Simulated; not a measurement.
Stress against strain in CdI$_{2}$

```
CELL_PARAMETERS angstrom
4.24400 0.00000 0.00000
-2.12200 3.67541 0.00000
0.00000 0.00000 6.85900
ATOMIC_POSITIONS crystal
Cd 0.00000 0.00000 0.00000
I 0.33333 0.66667 0.24920
I 0.66667 0.33333 0.75080
```

Atom numbers follow the list: Cd1, I2, I3.

The cell is COD entry 1539851, as deposited and not checked against the literature; nothing was relaxed. It differs from other determinations.

Spin–orbit coupling is left out, though it moves levels of the heavy atoms by tenths of an eV or more.

All numbers below come from DFT, PBEsol, all-electron LAPW, scalar-relativistic.

Sampling and basis: a Γ-centred 8×8×5 k mesh, Fermi–Dirac smearing of 0.03 eV, basis error target 0.5 meV/atom, no spin polarisation.

The strain is applied along the Cartesian axes of the cell as listed (the other components stay zero). Fractional coordinates are held (clamped ions).

σ is the change of stress from the unstrained cell, whose pressure is -0.40 GPa (positive in compression); in σ tension is positive, so slopes are stress–strain coefficients at that pressure.

Only quantities that a quadratic follows smoothly over the whole series are listed; rougher ones are left out.

```tsv
εzz	σzz (GPa)	σxx (GPa)
-0.0200	-0.99	-0.53
0.0000	0.00	0.00
0.0100	0.47	0.24
0.0200	0.91	0.45
```

Fit the series and read off the stiffness at zero strain.

Least-squares fits y = p0 + p1 x + p2 x² to the rows give σzz (GPa): p1 = 47.5, p2 = -100; σxx (GPa): p1 = 24.5, p2 = -100. So C33 = 48 GPa and C13 = 25 GPa, for these axes.

One run, at εzz = -0.0100, is withheld. Predict its row.

The fits give -0.48, -0.25; the run gave -0.48, -0.25.

Time and hardware: 5 timed runs behind this (inputs of 3 atoms) took 41 to 68 s of wall time each (median 48 s), on one thread of Arm Neoverse V2 or Intel Xeon Platinum 8259CL (Skylake/Cascade Lake). Launch command: `dft run input.yaml --threads 1 --pin off --max-ram 4096MiB --backend cpu --events-out ev --progress --plain --runs-dir out`. The hosts were shared, and the program was a development build.
